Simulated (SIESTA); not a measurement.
**YTl under changes of volume**

One of the cells (26.916 Å³/atom); the others are scaled copies at fixed shape and fractional positions:

```
Tl Y
1.0
     3.77584    0.00000    0.00000
     0.00000    3.77584    0.00000
     0.00000    0.00000    3.77584
Tl Y
1 1
Direct
  0.00000 0.00000 0.00000
  0.50000 0.50000 0.50000
```

| Property | Result |
| --- | --- |
| Program | SIESTA 5.4.2 |
| Functional | PBE |
| Potentials or basis | PseudoDojo 0.4 standard (PBE files) |
| Basis | DZP (energy shift 0.003 Ry; two zetas on semicore shells) |
| Grid cutoff | 800 Ry |
| Energy shift | 0.003 Ry |
| k mesh | 7 × 7 × 7 |
| Occupations | fermi-dirac, width 0.05 eV |
| Spin | no spin polarisation |

```csv
volume (Å³/atom),energy over the lowest point (meV/atom),pressure (GPa)
24.805,?,?
25.333,30.15,5.2
25.861,16.02,3.6
26.916,1.44,1.1
27.444,0.00,-0.1
27.972,1.98,-1.1
```

Task: What does the run at 24.805 Å³/atom give?

Result: Energy over the lowest point 49.68 meV/atom; pressure 6.9 GPa.

Worked out: A Birch-Murnaghan fit of order 3 (a polynomial in V^(-2/3)) to the other rows has its minimum at 27.39 Å³/atom with B0 = V·E''(V) = 54 GPa and B' = 4.7. It gives 49.54 meV/atom at 24.805 Å³/atom, against the run's 49.68, and -dE/dV = 6.7 GPa, against 6.9.

Energies are extrapolated to zero smearing.

Caveats: the basis of atomic orbitals isn't converged, which shifts pressures, moduli and gaps.

Run times: 6 timed runs behind this (PBE single point; inputs of 2 atoms) took 1.9 to 2.4 min of wall time each (median 2.2 min), on one thread of Arm Neoverse V2. Launch command of the longest: `siesta < YTl.fdf > YTl.out 2>&1`. The hosts were shared with other jobs.
